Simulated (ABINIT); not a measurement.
# SnPt (P6_3/mmc) in ABINIT: reference runs, part 2 of 2

ABINIT 10.8.3 (patched build).

## Step 3: Single point, PBE (atoms moved at random, drawn with an rms of 0.05 Å)

run.abi reads:

```
# Pseudopotentials
pp_dirpath "./"
pseudos "Pt.GGA_PBE-JTH.xml, Sn.GGA_PBE-JTH.xml"

# Structure
acell 3*1.0
rprim
     7.7505227275     0.0000000000     0.0000000000
    -3.8752613638     6.7121495747     0.0000000000
     0.0000000000     0.0000000000    10.2810549810
ntypat 2
znucl 78 50
natom 4
typat 1 1 2 2
xred
    -0.0039760000     0.0050260000     0.5089130000
     0.0001770000     0.0003440000    -0.0011760000
     0.6464890000     0.3226810000     0.7616620000
     0.3319710000     0.6750440000     0.2529070000
chkprim 0
chksymtnons 0
tolsym 1.0e-6

# Plane-wave basis
ecut 22.0
pawecutdg 44.0
pawxcdev 0

# k points
kptopt 1
ngkpt 8 8 5
nshiftk 1
shiftk 0.0 0.0 0.0

# Exchange and correlation
ixc 11

# Bands and occupations
nband 29
occopt 3
tsmear 0.05 eV

# SCF cycle
nstep 100
tolvrs 1.0e-9

# Output
iomode 3
prtwf 0
prtden 0
prteig 0
prtebands 0
enunit 2
```

Potentials or basis: JTH PAW PBE v2.0.

Launch:

```
> abinit run.abi > log 2>&1
```

run.abo:

```text
.Version 10.8.3 of ABINIT
 Symmetries : space group P1 (#  1); Bravais aP (primitive triclinic)
================================================================================
 Values of the parameters that define the memory need of the present run
     intxc =       0    ionmov =       0      iscf =      17    lmnmax =      18
     lnmax =       6     mgfft =      45  mpssoang =       3    mqgrid =    3070
     natom =       4  nloc_mem =       2    nspden =       1   nspinor =       1
    nsppol =       1      nsym =       1    n1xccc =       1    ntypat =       2
    occopt =       3   xclevel =       2
       mpw =        2644          nfft =       58320          nkpt =         162
 PAW method is used; the additional fine FFT grid is defined by:
   mgfftf=        64    nfftf =    147456
================================================================================
================================================================================

--------------------------------------------------------------------------------
------------- Echo of variables that govern the present computation ------------
--------------------------------------------------------------------------------
 -outvars: echo values of preprocessed input variables --------
            acell      1.0000000000E+00  1.0000000000E+00  1.0000000000E+00 Bohr
              amu      1.95080000E+02  1.18710000E+02
          chkprim           0
      chksymtnons           0
             ecut      2.20000000E+01 Hartree
           enunit           2
                       outvar_i_n : Printing only first  50 k-points.
              ixc          11
                       outvar_i_n : Printing only first  50 k-points.
         kptrlatt        8    0    0      0    8    0      0    0    5
          kptrlen      5.14052749E+01
            natom           4
            nband          29
            ngfft          36      36      45
          ngfftdg          48      48      64
             nkpt         162
            nstep         100
             nsym           1
           ntypat           2
                       prtocc : prtvol=0, do not print more k-points.
           occopt           3
        pawecutdg      4.40000000E+01 Hartree
         pawxcdev           0
           prtden           0
        prtebands           0
           prteig           0
            prtwf           0
            rprim      7.7505227275E+00  0.0000000000E+00  0.0000000000E+00
                      -3.8752613638E+00  6.7121495747E+00  0.0000000000E+00
                       0.0000000000E+00  0.0000000000E+00  1.0281054981E+01
          spgroup           1
           tolsym      1.00000000E-06
           tolvrs      1.00000000E-09
           tsmear      1.83746611E-03 Hartree
            typat      1  1  2  2
           useylm           1
                       outvars : Printing only first  50 k-points.
           xangst     -2.6613984582E-02  1.7851932775E-02  2.7687411746E+00
                       2.0506999977E-05  1.2218593065E-03 -6.3980279956E-03
                       1.9897880565E+00  1.1461359968E+00  4.1438221082E+00
                      -2.2766871402E-02  2.3976999817E+00  1.3759405326E+00
            xcart     -5.0293141979E-02  3.3735263762E-02  5.2321625335E+00
                       3.8752613620E-05  2.3089794537E-03 -1.2090520658E-02
                       3.7601544754E+00  2.1658831369E+00  7.8306888989E+00
                      -4.3023151694E-02  4.5309962975E+00  2.6001507721E+00
             xred     -3.9760000000E-03  5.0260000000E-03  5.0891300000E-01
                       1.7700000000E-04  3.4400000000E-04 -1.1760000000E-03
                       6.4648900000E-01  3.2268100000E-01  7.6166200000E-01
                       3.3197100000E-01  6.7504400000E-01  2.5290700000E-01
            znucl       78.00000   50.00000

[... 153 lines left out ...]
    4     -0.02276687140230     2.39769998169825     1.37594053256300

 cartesian forces (hartree/bohr) at end:
    1     -0.00366742505206    -0.00268376534622    -0.01461243138464
    2     -0.00761543497918    -0.00249973225370     0.01810943833752
    3      0.01046386939345     0.00963119366276    -0.00754155516798
    4      0.00081899063780    -0.00444769606283     0.00404454821509
 frms,max,avg= 8.7669343E-03 1.8109438E-02  -6.258E-07 -3.590E-06 -1.265E-05 h/b

 cartesian forces (eV/Angstrom) at end:
    1     -0.18858657861932    -0.13800476281767    -0.75140143316365
    2     -0.39160141162677    -0.12854140070987     0.93122476078188
    3      0.53807379837810     0.49525589073967    -0.38780235898714
    4      0.04211419186799    -0.22870972721212     0.20797903136891
 frms,max,avg= 4.5081389E-01 9.3122476E-01  -3.218E-05 -1.846E-04 -6.503E-04 e/A
 length scales=  1.000000000000  1.000000000000  1.000000000000 bohr
              =  0.529177210544  0.529177210544  0.529177210544 angstroms
 Fermi (or HOMO) energy (hartree) =   0.30148   Average Vxc (hartree)=  -0.41345
 Eigenvalues (hartree) for nkpt= 162  k points:
 kpt#   1, nband= 29, wtk=  0.00313, kpt=  0.0000  0.0000  0.0000 (reduced coord)
  -0.49425   -0.49400   -0.49239   -0.49220   -0.49215   -0.49137   -0.49132   -0.49130
  -0.49064   -0.49026   -0.12076    0.06244    0.07122    0.08902    0.09937    0.10340
   0.14379    0.14560    0.18007    0.18042    0.22654    0.22845    0.34436    0.36235
   0.37293    0.44165    0.48013    0.49256    0.51733
      occupation numbers for kpt#   1
   2.00000    2.00000    2.00000    2.00000    2.00000    2.00000    2.00000    2.00000
   2.00000    2.00000    2.00000    2.00000    2.00000    2.00000    2.00000    2.00000
   2.00000    2.00000    2.00000    2.00000    2.00000    2.00000    0.00000    0.00000
   0.00000    0.00000    0.00000    0.00000    0.00000
 prteigrs : prtvol=0 or 1, do not print more k-points.

 Fermi (or HOMO) energy (eV) =   8.20365   Average Vxc (eV)= -11.25044
 Eigenvalues (   eV  ) for nkpt= 162  k points:
 kpt#   1, nband= 29, wtk=  0.00313, kpt=  0.0000  0.0000  0.0000 (reduced coord)
 -13.44917  -13.44253  -13.39866  -13.39347  -13.39196  -13.37092  -13.36961  -13.36898
 -13.35104  -13.34057   -3.28603    1.69902    1.93794    2.42226    2.70397    2.81357
   3.91286    3.96196    4.89995    4.90946    6.16450    6.21646    9.37049    9.85991
  10.14789   12.01786   13.06500   13.40336   14.07735
 prteigrs : prtvol=0 or 1, do not print more k-points.

--- !EnergyTerms
iteration_state     : {dtset: 1, }
comment             : Components of total free energy in Hartree
kinetic             :  3.90451327784614E+01
hartree             :  5.27605424634135E+01
xc                  : -1.94578190998753E+01
Ewald energy        : -1.61459664983691E+02
psp_core            :  1.03411529146598E+01
local_psp           : -1.51842472505085E+02
PAW spherical_terms :  3.70616587406641E+01
internal            : -1.93551469691452E+02
'-kT*entropy'       : -3.02217557837579E-04
total_energy        : -1.93551771909010E+02
total_energy_eV     : -5.26681202401010E+03
...

--- !EnergyTermsDC
iteration_state     : {dtset: 1, }
comment             : '"Double-counting" decomposition of free energy'
band_energy         : -5.89649067043817E+00
Ewald energy        : -1.61459664983691E+02
psp_core            :  1.03411529146598E+01
xc_dc               : -5.64527549030017E+01
PAW spherical_terms :  1.99162604872385E+01
internal            : -1.93551497155232E+02
'-kT*entropy'       : -3.02217557837579E-04
total_energy_dc     : -1.93551799372790E+02
total_energy_dc_eV  : -5.26681277133762E+03
...

--- !EnergyTermsWithPAWCore
iteration_state     : {dtset: 1, }
comment             : 'Components of total free energy, including PAW core contributions'
Total energy        : -4.91822367864727E+04
Total energy DC     : -4.91822368139365E+04
Total energy (eV)   : -1.33831684163801E+06
Total energy DC (eV): -1.33831684238533E+06
...

 Cartesian components of stress tensor (hartree/bohr^3)
  sigma(1 1)= -3.14019496E-04  sigma(3 2)=  6.69525789E-06
  sigma(2 2)= -2.16564360E-04  sigma(3 1)=  4.57908036E-06
  sigma(3 3)= -2.80837547E-04  sigma(2 1)= -3.20049921E-05

-Cartesian components of stress tensor (GPa)         [Pressure=  7.9576E+00 GPa]
- sigma(1 1)= -9.23877255E+00  sigma(3 2)=  1.96981288E-01
- sigma(2 2)= -6.37154344E+00  sigma(3 1)=  1.34721195E-01
- sigma(3 3)= -8.26252591E+00  sigma(2 1)= -9.41619378E-01

== END DATASET(S) ==============================================================
================================================================================

 -outvars: echo values of variables after computation  --------
            acell      1.0000000000E+00  1.0000000000E+00  1.0000000000E+00 Bohr
           etotal     -1.9355179937E+02
            fcart     -3.6674250521E-03 -2.6837653462E-03 -1.4612431385E-02
                      -7.6154349792E-03 -2.4997322537E-03  1.8109438338E-02
                       1.0463869393E-02  9.6311936628E-03 -7.5415551680E-03
                       8.1899063780E-04 -4.4476960628E-03  4.0445482151E-03
            rprim      7.7505227275E+00  0.0000000000E+00  0.0000000000E+00
                      -3.8752613638E+00  6.7121495747E+00  0.0000000000E+00
                       0.0000000000E+00  0.0000000000E+00  1.0281054981E+01
           strten     -3.1401949644E-04 -2.1656435961E-04 -2.8083754740E-04
                       6.6952578870E-06  4.5790803599E-06 -3.2004992131E-05
           xangst     -2.6613984582E-02  1.7851932775E-02  2.7687411746E+00
                       2.0506999977E-05  1.2218593065E-03 -6.3980279956E-03
                       1.9897880565E+00  1.1461359968E+00  4.1438221082E+00
                      -2.2766871402E-02  2.3976999817E+00  1.3759405326E+00
             xred     -3.9760000000E-03  5.0260000000E-03  5.0891300000E-01
                       1.7700000000E-04  3.4400000000E-04 -1.1760000000E-03
                       6.4648900000E-01  3.2268100000E-01  7.6166200000E-01
                       3.3197100000E-01  6.7504400000E-01  2.5290700000E-01
 Calculation completed.
```

Hardware: 1 thread of Arm Neoverse V2, shared host.

What came out:

```
Free energy            : -5266.8128 eV
Pressure               : 8.0 GPa
Largest force          : 1.018 eV/Å
Band gap on the k mesh : none (metal or under the smearing width)
```

Forces in eV/Å, atoms in the order of the input:
```
Pt  -0.189 -0.138 -0.751
Pt  -0.392 -0.129  0.931
Sn   0.538  0.495 -0.388
Sn   0.042 -0.229  0.208
```

Caveat: the atomic spheres overlap.
